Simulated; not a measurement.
Zincblende BAs, relaxed with r2SCAN. Space group F-43m (No. 216), cubic; a = 4.784 Å in the conventional setting, 13.68 Å³ an atom. B is surrounded by 4 As at 2.07 Å; As is surrounded by 4 B at 2.07 Å.

```cif
data_structure
_symmetry_space_group_name_H-M 'P 1'
_symmetry_Int_Tables_number 1
_cell_length_a 3.3826
_cell_length_b 3.3826
_cell_length_c 3.3826
_cell_angle_alpha 60.000
_cell_angle_beta 60.000
_cell_angle_gamma 60.000
_cell_volume 27.37
loop_
_atom_site_label
_atom_site_type_symbol
_atom_site_fract_x
_atom_site_fract_y
_atom_site_fract_z
_atom_site_occupancy
B1 B 0.00000 0.00000 0.00000 1
As1 As 0.25000 0.25000 0.25000 1
```

The questions ask for values computed with an electronic-structure code on this geometry. (Simulation; no magnetic order is allowed.)

Given (10×10×10 mesh): PBE gives an indirect gap of 1.19 eV, from Γ to Γ–X (0.80 of the way from Γ); the least direct gap is 3.28 eV at Γ.

Task: Estimate the gap with PBE+SOC on 10×10×10.

Result: PBE+SOC gives an indirect gap of 1.12 eV, from Γ to Γ–X (0.80 of the way from Γ); the least direct gap is 3.07 eV at Γ. The gap differs by -0.07 eV from PBE's.

Task: How does the gap change from PBE to HSE06 (6×6×6)?

Result: The HSE06 gap is indirect, 1.83 eV (Γ to Γ–X (0.80 of the way from Γ)), below the direct gap of 4.11 eV at Γ. The gap differs by +0.64 eV from PBE's.

Task: What does G0W0@PBE with 81 empty bands, a screening cutoff of 120 eV and a 6×6×6 mesh give?

Result: 1.78 eV (the shift on the mesh added to PBE's least gap). G0W0 moves the gap on the mesh from 1.28 eV (PBE) to 1.87 eV (Γ to Γ–X (0.67 of the way from Γ)). Renormalisation factors Z lie between 0.76 and 0.81. No extrapolation in bands, cutoff or mesh was made for G0W0.

Task: Roughly how does the cost of the PBE+SOC run (10×10×10) compare with r2SCAN's (10×10×10)?

Result: About 1.7 times as much (16 core-seconds against 9 core-seconds, on 2 threads of Arm Neoverse N1, on a shared host).

Task: How strongly does the crystal screen a field with clamped ions (r2SCAN)?

Result: The electronic dielectric tensor ε∞ is 9.32 in all directions. Born charges, averaged over directions: B -0.37, As +0.37 e.

Task: How do these values compare with experiment?

Result:
Comparison with experiment:
- Gap, measured 1.82 eV (indirect), the middle of 3 reports from 1.82 to 2.02 eV: PBE 1.19 (-0.63), PBE+SOC 1.12 (-0.70), HSE06 1.83 (+0.01), r2SCAN 1.37 (-0.45) eV. Source: 1.82 eV (indirect gap from Tauc plot of optical absorption; 300 K; UV-visible absorption, indirect Tauc plot; Extrapolated from an indirect Tauc plot at room temperature; samples show defect-related sub-gap absorption tails; phonon and exciton energies not separated; “Photoluminescence mapping and time-domain thermo-photoluminescence for rapid imaging and measurement of thermal conductivity of boron arsenide”, 2019, arxiv:1910.07149).
- An end of the range of reports. Source: about 2.02 eV (indirect gap from square root of absorption coefficient, average of three samples; 300 K; transmission and reflection spectroscopy; Extrapolated from square root of absorption coefficient; average of several samples; sub-gap absorption from bulk and surface defects; “Optical properties of cubic boron arsenide”, 2019, arxiv:1911.04914).
- Direct gap, measured 4.12 eV: PBE 3.28 (-0.84), PBE+SOC 3.07 (-1.05), HSE06 4.11 (-0.01), r2SCAN 3.44 (-0.68) eV. Source: about 4.12 eV (direct gap from square of absorption coefficient, average of two samples; 300 K; spectroscopic ellipsometry; Extrapolated from square of absorption coefficient from ellipsometry; average of two samples; excitonic effects may contribute near the direct edge; “Optical properties of cubic boron arsenide”, 2019, arxiv:1911.04914).
Measured gaps include zero-point and thermal shifts, optical ones also the exciton binding, and spin-orbit coupling, which only the levels marked +SOC hold. Reports marked as nanostructured, strained, doped, implanted or mixed samples, and transport gaps, were set aside.

Where an edge lies off the special points, it is a point of the mesh or the k point where a search put PBE's edge or least direct gap, reused for the other functionals, whose own edges may lie a little apart.

The meshes of the hybrids are coarse, so their gaps aren't converged to the digits shown.
